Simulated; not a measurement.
# MnPt (P4/mmm): notebook, part 2 of 2

Earlier steps stand in the parts before.

## Step 3: Relaxation of cell and atoms, revPBE+D3(BJ), collinear spin, ferromagnetic start

Input file input.yaml:

```yaml
crystal:
  lattice:
    - [2.83, 0.0, 0.0]
    - [0.0, 2.83, 0.0]
    - [0.0, 0.0, 3.66]
  atoms:
    - { symbol: Pt, position: [0.5, 0.5, 0.5] }
    - { symbol: Mn, position: [0.0, 0.0, 0.0], spin: 4.0 }
kpoints:
  mp_grid: { grid: [9, 9, 7] }
scf:
  occupations: { method: fermi_dirac, width: 0.05 }
hamiltonian:
  xc: revpbe
  dispersion: d3bj
  pseudopotentials: { kind: all_electron, lapw: { basis_error: 0.001 } }
magnetization:
  spin_polarized: true
output:
  forces: true
  stress: true
relax:
  f_tol: 0.02
  max_steps: 60
  cell: {}
```

Potentials or basis: all-electron LAPW, scalar-relativistic.

Started as:

```bash
$ dft run input.yaml --threads 2 --pin off --max-ram 6144MiB --backend cpu --events-out ev --progress --plain --runs-dir out
```

What it wrote:

```text
Warning: RAYON_NUM_THREADS=2 ignored (pool sized by the plan → 2); use --threads N
The last accepted step is kept in <dir> (removed where the run ends without a failure and the disk answers)
LAPW: plane waves up to 8.655 Å⁻¹, error target 1.0e-3 eV per atom; small_component_spin mean_spin; Mn in spheres of 1.275 Å, 15 of its electrons in bands, Dirac shells []; Pt in spheres of 1.355 Å, 42 of its electrons in bands, Dirac shells [] (how accurate: hamiltonian.pseudopotentials.lapw.basis_error, Limitations)
Engine: dft, aarch64-unknown-linux-gnu
Pseudopotentials: kind: all_electron
Pseudopotential: Pt, LAPW, valence charge 42, lapw/all_electron/scalar/gaussian/Pt, Koelling and Harmon's equation, gaussian nucleus
Pseudopotential: Mn, LAPW, valence charge 15, lapw/all_electron/scalar/gaussian/Mn, Koelling and Harmon's equation, gaussian nucleus
Functional definition: revPBE
  parameter kappa = 1.245
  parameter beta = 0.06672455060314922
  exchange = pbe_x(kappa = kappa, mu = beta*pi^2/3)
  correlation = pbe_c(beta = beta)
Crystal: 2 atoms, lattice volume = 29.313 Å³
Basis set: ecut = 285.39532372186426 eV, 311 PW (Γ), exchange–correlation at level 2
Bands: 37, of which v1, the nominal top of the filled ones, is band 29 counted from 1 (28 counted from 0)
Symmetry: 16 space group operations
Space group: P4/mmm (ITA 123), of the structure as read, at distance tolerance 3.1e-5 Å
Magnetic group: BNS 123.339 (UNI 999), of the structure as read, at distance tolerance 3.1e-5 Å
k-points: 60 of 567
Non-local potential: Pt, projectors of the file, none
Non-local potential: Mn, projectors of the file, none
Initial density: superposition of atomic densities (chi_scale 0.1, normalization cell)
Starting moments: Σ|m| = 4 μB on 1 of 2 sites
Initial wavefunctions: plane waves of lowest kinetic energy (no species holds an atomic orbital)
Functional: x = revpbe(κ = 1.245, μ = 0.2195149727645171), c = pbe(β = 0.06672455060314922)
iter 1 solved again at ethr=4.17e-3 eV; its pass at ethr=1.00e-1 eV (dr2=2.37e0 eV) is discarded
SCF iter   1: F=—  HF=-532502.165566 eV  |F-HF|=—  |Δ(HF+E_count)|=         —  Δρ=4.23e-2 (↑2.58e-2 ↓4.23e-2)  dr2=2.37e0  dr2_m=2.84e-2  M=3.700 μB ∫|m|=3.762 μB  β_m=0.30  ethr=4.17e-3  ⟨swp⟩=2.0  Hψ=28322  notcnv=0
Mixer restart at iter 1: flushing history
preconditioner: auto → Kerker (q_TF=auto, 3.048 Å⁻¹)  [metal: Δε(μ)=0.016 eV  Ē_g=10.983 eV  σ=0.050 eV  W_gap=0.08  n_scr=14 (ndim 8)  ℏωp=28.3 eV  f_vac=0.000  D(μ)=2.84/eV (n_scr^D=36)]
spin=Collinear: Kerker preconditioning applied to the charge; magnetization (m = ρ↑ − ρ↓) channel mixes plain (no charge-response kernel on spin).
iter 2 solved again at ethr=5.64e-5 eV; its pass at ethr=4.17e-3 eV (dr2=3.22e-2 eV) is discarded
SCF iter   2: F=—  HF=-532501.193458 eV  |F-HF|=—  |Δ(HF+E_count)|=   9.72e-1  Δρ=1.04e-2 (↑6.09e-3 ↓1.04e-2)  dr2=3.22e-2  dr2_m=8.58e-3  M=4.036 μB ∫|m|=4.086 μB  β_m=0.28  ethr=5.64e-5  ⟨swp⟩=2.0  Hψ=22233  notcnv=0
SCF iter   3: F=—  HF=-532501.194102 eV  |F-HF|=—  |Δ(HF+E_count)|=         —  Δρ=1.03e-2 (↑4.69e-3 ↓1.03e-2)  dr2=3.27e-2  dr2_m=9.33e-3  M=4.143 μB ∫|m|=4.206 μB  β_m=0.28  ethr=5.64e-5  ⟨swp⟩=2.0  Hψ=13100  notcnv=0
Mixer restart at iter 3: flushing history
the basis was enlarged: its passes take 2.1 MiB over the memory plan, 2 of 2 planned eigensolver slots
SCF iter   4: F=—  HF=-532501.193436 eV  |F-HF|=—  |Δ(HF+E_count)|=   6.65e-4  Δρ=8.11e-3 (↑3.71e-3 ↓8.11e-3)  dr2=1.83e-2  dr2_m=6.11e-3  M=4.163 μB ∫|m|=4.235 μB  β_m=0.61  ethr=5.64e-5  ⟨swp⟩=2.0  Hψ=12449  notcnv=0
SCF iter   5: F=—  HF=-532501.205168 eV  |F-HF|=—  |Δ(HF+E_count)|=         —  Δρ=2.14e-3 (↑1.07e-3 ↓2.14e-3)  dr2=3.74e-3  dr2_m=1.85e-4  M=4.194 μB ∫|m|=4.299 μB  β_m=0.64  ethr=3.21e-5  ⟨swp⟩=2.6  Hψ=13183  notcnv=0
Mixer restart at iter 5: flushing history
SCF iter   6: F=—  HF=-532501.204241 eV  |F-HF|=—  |Δ(HF+E_count)|=   9.27e-4  Δρ=7.69e-4 (↑6.93e-4 ↓7.69e-4)  dr2=4.82e-4  dr2_m=2.07e-5  M=4.202 μB ∫|m|=4.309 μB  β_m=0.60  ethr=6.56e-6  ⟨swp⟩=2.0  Hψ=12549  notcnv=0
[... 72 lines left out ...]
SCF iter   6: F=—  HF=-532501.244306 eV  |F-HF|=—  |Δ(HF+E_count)|=   3.44e-7  Δρ=1.59e-6 (↑1.59e-6 ↓1.40e-6)  dr2=1.37e-9  dr2_m=2.45e-10  M=4.416 μB ∫|m|=4.486 μB  β_m=0.68  ethr=3.33e-11  ⟨swp⟩=3.0  Hψ=13587  notcnv=0
SCF iter   7: F=-532501.244306 eV  HF=-532501.244306 eV  |F-HF|=3.73e-9  |Δ(HF+E_count)|=   9.31e-9  Δρ=1.49e-6 (↑4.67e-7 ↓1.49e-6)  dr2=1.38e-9  dr2_m=1.60e-10  M=4.416 μB ∫|m|=4.486 μB  ethr=7.04e-12 (applied; sched 2.40e-12)  ⟨swp⟩=3.0  Hψ=13052  notcnv=0
SCF 5 converged in 7 iterations: F = -532501.244306 eV  dr2 = 1.38e-9
relax step   5: F+E_penalty+E_count = -532501.24430584 eV  Δ(F+E_penalty+E_count) = -2.346e-4 eV  max|allowed force component| = 3.081e-33 eV/Å  Δτ_max = 0.0000 Å  P = +0.003 GPa  Ω = 29.087 Å³  (7 SCF iters, accepted)
Basis set: ecut = 286.87062265255616 eV, 313 PW (Γ), exchange–correlation at level 2
iter 1 solved again at ethr=1.60e-11 eV; its pass at ethr=1.00e-1 eV (dr2=9.09e-9 eV) is discarded
SCF iter   1: F=—  HF=-532501.244375 eV  |F-HF|=—  |Δ(HF+E_count)|=         —  Δρ=9.03e-6 (↑9.03e-6 ↓5.51e-6)  dr2=3.37e-9  dr2_m=1.82e-9  M=4.416 μB ∫|m|=4.486 μB  β_m=0.65  ethr=1.60e-11  ⟨swp⟩=6.6  Hψ=38775  notcnv=0  reapply=104
preconditioner: auto → none  [metal: Δε(μ)=0.016 eV  Ē_g=11.524 eV  σ=0.050 eV  W_gap=0.08  n_scr=2 (ndim 8)  ℏωp=28.4 eV  f_vac=0.000  D(μ)=0.81/eV (n_scr^D=6)]
SCF iter   2: F=—  HF=-532501.244375 eV  |F-HF|=—  |Δ(HF+E_count)|=   4.66e-7  Δρ=3.22e-6 (↑3.22e-6 ↓2.00e-6)  dr2=4.43e-10  dr2_m=2.58e-10  M=4.416 μB ∫|m|=4.486 μB  β_m=0.61  ethr=7.48e-12 (applied; sched 5.91e-12)  ⟨swp⟩=3.0  Hψ=13576  notcnv=0
SCF iter   3: F=-532501.244375 eV  HF=-532501.244375 eV  |F-HF|=1.16e-10  |Δ(HF+E_count)|=   6.66e-8  Δρ=8.93e-7 (↑5.95e-7 ↓8.93e-7)  dr2=5.16e-10  dr2_m=4.25e-11  M=4.416 μB ∫|m|=4.486 μB  ethr=7.29e-12 (applied; sched 1.00e-12)  ⟨swp⟩=3.0  Hψ=13309  notcnv=0
SCF 6 converged in 3 iterations: F = -532501.244375 eV  dr2 = 5.16e-10
relax step   6: F+E_penalty+E_count = -532501.24437544 eV  Δ(F+E_penalty+E_count) = -6.960e-5 eV  max|allowed force component| = 9.861e-32 eV/Å  Δτ_max = 0.0000 Å  P = +0.002 GPa  Ω = 29.087 Å³  stress off target by 1.63e-2 GPa  SCF on the basis re-selected at this cell (its energy is not comparable with the rows above)  (3 SCF iters)
basis re-selected at this cell: Δ(F+E_penalty+E_count) = -6.960e-5 eV, ΔP = -0.000 GPa vs the last step (what re-selecting the basis moved, after the strain that the cell walked since its last selection, with what the two solves' SCF thresholds leave and, on support functions, any second-order correction that the steps lacked; it is no measure of the basis error at this ecutwfc). The dense FFT grid was sized anew with the basis: this SCF ran on 18×18×20 points, the steps before it on 16×16×24, so part of this shift can come from that change (see relax.cell in the input reference). This SCF's stress stands 1.63e-2 GPa from its target on what of the cell is left free (relax.cell.stress_tol is 5.00e-2 GPa) and its largest allowed force component is 9.86e-32 eV/Å (relax.f_tol is 2.00e-2 eV/Å): within both
SCF converged after 3 iterations
Magnetization: 4.4164 μB (30.7082 up, 26.2918 down)
Absolute magnetization: 4.4863 μB (∫|ρ↑−ρ↓|)
Spin contamination: 0.0750 ħ² per cell (⟨S²⟩ above its minimum at these occupations)
Per-site moments (μB) at R_I (Å): [(0.4539762875243696, 1.3515852895078093), (3.8960643487890465, 1.271997268850078)]
Free energy (F): -532501.244375 eV
Harris-Foulkes:  -532501.244375 eV  (|F-HF|=1.16e-10)
Internal energy: -532501.237920 eV  (E = F + TS)
E sigma→0 (E₀):  -532501.241148 eV
Entropy (-TS):   -0.006455 eV (-3.228 meV/atom)
Fermi energy:    22.825529 eV
--- Per-component energies (eV) ---
  E_band       = -3687.619539
  E_kinetic    = 600846.117585
  E_xc         = -11133.768482
  E_electrostatic = -1122211.668186  (all electrons and nuclei)
  E_disp       = -1.918838  (pairwise vdW)
  E_smearing   = -0.006455  (= −TS)
  E_closure    = 0.000000  (closes the sum)
  E_atoms      = -532483.982475  (free atoms, spherical and without spin; not in F)
  Σ components = -532501.244375   (vs F -532501.244375, Δ=0.00e0)
  Basis errors (estimates in eV, not in F): energy 2.9e-4 per atom: plane waves 2.3e-4 (1.3e-4 summed), levels above the bands 4.0e-88, relativity 5.8e-8, radial functions 5.5e-5, core shells 2.3e-7; eigenvalues (radial functions only) 2.4e-6; not estimated: angular momenta, meshes, grids; target (lapw.basis_error) 1.0e-3; muffin-tin radii Mn 1.272 Å, Pt 1.352 Å
--- Forces (eV/Å), atoms counted from 1 ---
  atom   1  Pt     0.00000000     0.00000000     0.00000000
  atom   2  Mn     0.00000000     0.00000000     0.00000000
  max |Σ_I F_I| component: 1.97e-31 eV/Å
--- Stress (GPa, compression-positive) ---
        0.011571       0.000000       0.000000
        0.000000       0.011571       0.000000
        0.000000       0.000000      -0.016331
  P = ⅓ Tr σ = 0.0023 GPa (0.023 kbar)
--- Relaxed structure (5 steps of the walk, 5 accepted, 1 SCFs on fresh bases) ---
  F+E_penalty+E_count = -532501.24437544 eV   max|allowed force component| = 9.861e-32 eV/Å   (the final SCF, on the basis selected at the relaxed cell)
  cell:  # Å, volume = 29.0867 Å³
    - [2.915983953752578, -1.6351239071945536e-33, 0.0]
    - [-1.6351239071945536e-33, 2.915983953752578, 0.0]
    - [0.0, 0.0, 3.420777775750392]
  atoms:
    - { symbol: Pt, position: [0.5, 0.5, 0.4999999999999999] }
    - { symbol: Mn, position: [-2.0331150914688577e-33, 1.3504477856513855e-34, 0.0] }
```

Wall time 2.2 min (2 threads of Arm Neoverse V1, shared host); peak memory 0.66 GiB.

What came out:

```
Free energy                            : -532501.2444 eV
Relaxed volume                         : 14.54 Å³/atom
Relaxed cell                           : a = 2.916 Å, b = 2.916 Å, c = 3.421 Å, α = 90.00°, β = 90.00°, γ = 90.00°
Space group after relaxing (to 0.05 Å) : P4/mmm (No. 123)
Energy gained by relaxing              : 20.0 meV/atom
Ionic steps                            : 6
Pressure after relaxing                : 0.0 GPa
Net moment                             : 4.42 μB per cell
Absolute moment                        : 4.49 μB per cell
Site moments                           : Pt +0.45; Mn +3.90 μB
```

Step by step:
```csv
step,energy change (eV),largest force (eV/Å),volume (Å³)
1,0.0000,0.0000,29.31
2,-0.0230,0.0000,28.63
3,-0.0355,0.0000,28.84
4,-0.0398,0.0000,29.07
5,-0.0400,0.0000,29.09
6,-0.0401,0.0000,29.09
```

Final structure:
```
Pt Mn
1.0
     2.91598    0.00000    0.00000
     0.00000    2.91598    0.00000
     0.00000    0.00000    3.42078
Pt Mn
1 1
Cartesian
  1.4580 1.4580 1.7104
  0.0000 0.0000 0.0000
```
